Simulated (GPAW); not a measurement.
Crystal: NbB2.

```
Nb B
1.0
     3.08600    0.00000    0.00000
    -1.54300    2.67255    0.00000
     0.00000    0.00000    3.30600
Nb B
1 2
Direct
  0.00000 0.00000 0.00000
  0.66667 0.33333 0.50000
  0.33333 0.66667 0.50000
```

| Quantity | Value |
| --- | --- |
| Program | GPAW 26.7.0 |
| Task | relaxation of cell and atoms |
| Functional | PBEsol |
| Dispersion | D3(BJ) |
| Potentials or basis | PAW data sets generated in the run's folder for this functional |
| Cutoff | 800 eV |
| Basis | pw |
| k mesh | 7 × 7 × 6 |
| Occupations | fermi-dirac, width 0.05 eV |
| Spin | no spin polarisation |

At the start: pressure -7.9 GPa; volume 9.09 Å³/atom.

How do energy, volume and symmetry change on relaxing?

Over 6 steps the energy falls by 5.7 meV/atom and the volume is 8.86 Å³/atom (-2.5 %); space group P6/mmm (No. 191, to 0.05 Å).

Step by step:
| step | energy change (eV) | largest force (eV/Å) | pressure (GPa) | volume (Å³) |
| --- | --- | --- | --- | --- |
| 1 | 0.0000 | 0.0000 | -7.87 | 27.27 |
| 2 | -0.0073 | 0.0000 | -6.03 | 27.09 |
| 3 | -0.0170 | 0.0000 | 0.19 | 26.55 |
| 4 | -0.0170 | 0.0000 | 0.02 | 26.56 |
| 5 | -0.0171 | 0.0000 | -0.20 | 26.58 |
| 6 | -0.0171 | 0.0000 | -0.20 | 26.58 |

Final structure:
```
Nb B
1.0
     3.06319    0.00000    0.00000
    -1.53160    2.65280    0.00000
     0.00000    0.00000    3.27036
Nb B
1 2
Direct
  0.00000 0.00000 0.00000
  0.66667 0.33333 0.50000
  0.33333 0.66667 0.50000
```

Caveat: the real-space grid changes only in steps as the cell moves; pairwise dispersion overbinds metals, which lowers pressure and volume.

Run time: the PBEsol+D3(BJ) cell relaxation behind this (3 atoms in its input) took 45 s on one thread of Intel Xeon 6975P-C (Granite Rapids). The host was shared, so the time is rough.
